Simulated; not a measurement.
Slab: Zr2S4N, a slab with vacuum.

```
S Zr N
1.0
     7.26000    0.00000    0.00000
    -3.63000    6.28734    0.00000
     0.00000    0.00000   21.06414
S Zr N
8 4 2
Cartesian
  1.8150 1.0479 8.0000
  0.0000 4.1916 8.0000
  5.4450 1.0479 8.0000
  3.6300 4.1916 8.0000
  0.0000 2.0958 10.9156
  -1.8150 5.2395 10.9156
  3.6300 2.0958 10.9156
  1.8150 5.2395 10.9156
  0.0000 0.0000 9.4578
  -1.8150 3.1437 9.4578
  3.6300 0.0000 9.4578
  1.8150 3.1437 9.4578
  3.6300 5.2395 12.4356
  4.1383 4.2754 12.5841
```

The cell isn't the ideal one: N2 (tilted) over a bridge site of the (0 0 1) slab of ZrS2, cut from the database cell, not relaxed.

Base run:

- Program: an electronic-structure code
- Functional: r2SCAN
- Potentials or basis: built-in PAW
- Cutoff: 500 eV (not typed: the program's choice for these potentials)
- k mesh: 4 × 4 × 1
- Occupations: fermi-dirac, width 0.05 eV
- Spin: no spin polarisation

Its results: band gap on the k mesh 1.26 eV, direct; largest force 3.888 eV/Å.

Question: The run is repeated on the same cell with these changes: functional from r2SCAN to PBE; cutoff from 500 eV (not typed: the program's choice for these potentials) to 420 eV (not typed: the program's choice for these potentials). What comes out?

Answer: Band gap on the k mesh 0.95 eV, direct; largest force 3.518 eV/Å.

r2SCAN gives the wider gap, since meta-GGAs in the generalised Kohn-Sham scheme recover part of the derivative discontinuity.

Caveats: the PAW data sets come from PBE, with cores solved anew for the run's functional, which leaves a small shift of forces and pressure (some runs).

Wall time of the runs with 14 atoms in the input: PBE band structure, 73 s; r2SCAN band structure, 2 min. They ran on 4 threads of Arm Neoverse V2. Launch command: `dft run input.yaml --threads 4 --pin off --max-ram 11264MiB --backend cpu --events-out ev --progress --plain --runs-dir out`. Each time covers all that its run computed. The hosts were shared, and the program was a development build.
